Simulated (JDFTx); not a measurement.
A run of JDFTx 1.7.0 (patched build) is set up as follows.

Contents of BaLiF3.in:

```
include BaLiF3.lattice
coords-type Lattice
include BaLiF3.ionpos

ion-species pseudo/Ba.upf
ion-species pseudo/F.upf
ion-species pseudo/Li.upf
elec-cutoff 42 336
elec-ex-corr gga-PBEsol
kpoint-folding 7 7 7
elec-smearing Fermi 0.0018374661
elec-n-bands 24
electronic-SCF nIterations 100 energyDiffThreshold 1e-09
electronic-minimize nIterations 30 energyDiffThreshold 1e-7
forces-output-coords Cartesian
lattice-minimize nIterations 40 energyDiffThreshold 1e-6

dump-name run.$VAR
dump End Ecomponents EigStats BandEigs Kpoints Forces Stress
```

BaLiF3.lattice

```
lattice \
    7.5373269253     0.0000000000     0.0000000000 \
    0.0000000000     7.5373269253     0.0000000000 \
    0.0000000000     0.0000000000     7.5373269253
```

The input BaLiF3.ionpos:

```
ion Ba     0.0000000000     0.0000000000     0.0000000000 1
ion F      0.5000000000     0.0000000000     0.5000000000 1
ion F      0.5000000000     0.5000000000     0.0000000000 1
ion F      0.0000000000     0.5000000000     0.5000000000 1
ion Li     0.5000000000     0.5000000000     0.5000000000 1
```

Potentials or basis: PseudoDojo-SR-PBEsol-0.4.1-standard with smoothed tails.

Run with:

```bash
$ jdftx -c 2 -i BaLiF3.in -o BaLiF3.out
```

Predict the space group after relaxing (to 0.05 Å).

Pm-3m (No. 221).

Predict the relaxed volume.

12.45 Å³/atom.

What does it give for the relaxed cell?

a = 3.963 Å, b = 3.963 Å, c = 3.963 Å, α = 90.00°, β = 90.00°, γ = 90.00°.

What does it give for the band gap on the k mesh?

6.60 eV, direct.

Final structure:
```
Ba F Li
1.0
     3.96281    0.00000    0.00000
     0.00000    3.96281    0.00000
     0.00000    0.00000    3.96281
Ba F Li
1 3 1
Direct
  0.00000 0.00000 0.00000
  0.50000 0.00000 0.50000
  0.50000 0.50000 0.00000
  0.00000 0.50000 0.50000
  0.50000 0.50000 0.50000
```

Caveat: this release of the barium file is off; spin-orbit coupling is left out, which moves the levels of the heavy elements; an odd mesh through Γ misses points on the zone boundary, where band edges often lie. PBEsol gaps usually lie below the measured ones, often by a third to a half.

Cost: the PBEsol cell relaxation behind this (5 atoms in its input) took 4.4 min of wall time on 2 threads of Arm Neoverse V1. The host was shared, so the time is rough.
